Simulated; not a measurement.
# YbAl3 (Pm-3m): equation of state

An exercise on one series of results from a longer session: the logs are not shown, and one member is left open.

Computed with an electronic-structure code (DFT r²SCAN, scalar-relativistic, plane waves, PAW, unless a step's input says otherwise).

## Starting point

It takes space group Pm-3m (No. 221, cubic). Conventional cell: a = 4.197 Å, b = 4.197 Å, c = 4.197 Å, α = 90.00°, β = 90.00°, γ = 90.00°. Around Yb (site symmetry m-3m) lie 12 Al at 2.97 Å. Al (site symmetry 4/mmm) has 4 Yb at 2.97 Å and 8 Al at 2.97 Å as nearest neighbours.

Structure file:

```
Yb Al
1.0
     4.19679    0.00000    0.00000
     0.00000    4.19679    0.00000
     0.00000    0.00000    4.19679
Yb Al
1 3
Direct
  0.00000 0.00000 0.00000
  0.00000 0.50000 0.50000
  0.50000 0.50000 0.00000
  0.50000 0.00000 0.50000
```

This cell comes from an earlier session at r²SCAN: 18.480 Å³/atom at 0.00 GPa, on a 10×10×10 mesh.

Volume factors to run: 0.980, 1.020, 0.960, 1.040.

The first run:

Contents of input.yaml:

```yaml
crystal:
  lattice:
    - [4.168621656, 0.0, 0.0]
    - [0.0, 4.168621656, 0.0]
    - [0.0, 0.0, 4.168621656]
  atoms:
    - { symbol: Yb, position: [0.0, 0.0, 0.0] }
    - { symbol: Al, position: [0.0, 0.5, 0.5] }
    - { symbol: Al, position: [0.5, 0.5, 0.0] }
    - { symbol: Al, position: [0.5, 0.0, 0.5] }
basis:
  ecutwfc: 500
  ecutrho_ratio: 4
kpoints:
  mp_grid: { grid: [10, 10, 10] }
hamiltonian:
  xc: r2scan
scf:
  occupations: { method: gaussian, width: 0.05 }
output:
  forces: true
  stress: true
  eigenvalues: true
```

Run with:

```console
dft run input.yaml --threads 2 --pin off --max-ram 5120MiB --backend cpu --events-out ev --progress --plain --runs-dir out
```

Steps of the session up to this table: At 0.980 of the relaxed volume; Volume × 1.020; At 0.960 of the relaxed volume; Scaling the volume by 1.040.

One table of the session follows, with a row left open; its other results are not shown here.

It belongs to the step «Energy and pressure against volume». 

```
volume (Å³/atom)  energy (meV/atom)  pressure (GPa)
          17.740               7.54            3.40
          18.110                  ?               ?
          18.480               0.00            0.00
          18.849               1.71           -1.45
          19.219               6.60           -2.75
```

**Question.** Estimate the row for volume (Å³/atom) = 18.110.

Worked estimate for «energy (meV/atom)». A straight line through the neighbours (17.740, 7.54) and (18.480, 0.00) gives 7.54 + (0.00 − 7.54) × (18.110 − 17.740) / (18.480 − 17.740) = 3.77; a parabola fitted to 3 rows on both sides gives 1.94.

**Answer.** energy (meV/atom): 1.81; pressure (GPa): 1.61. In «energy (meV/atom)» the line misses by +1.96 and the parabola by +0.13.

Timing: 5 of the runs behind this (r2SCAN single point; inputs of 4 atoms) took 9.2 to 36 s of wall time each (median 10 s), on 2 threads of Arm Neoverse V1. The hosts were shared, and the program was a development build.
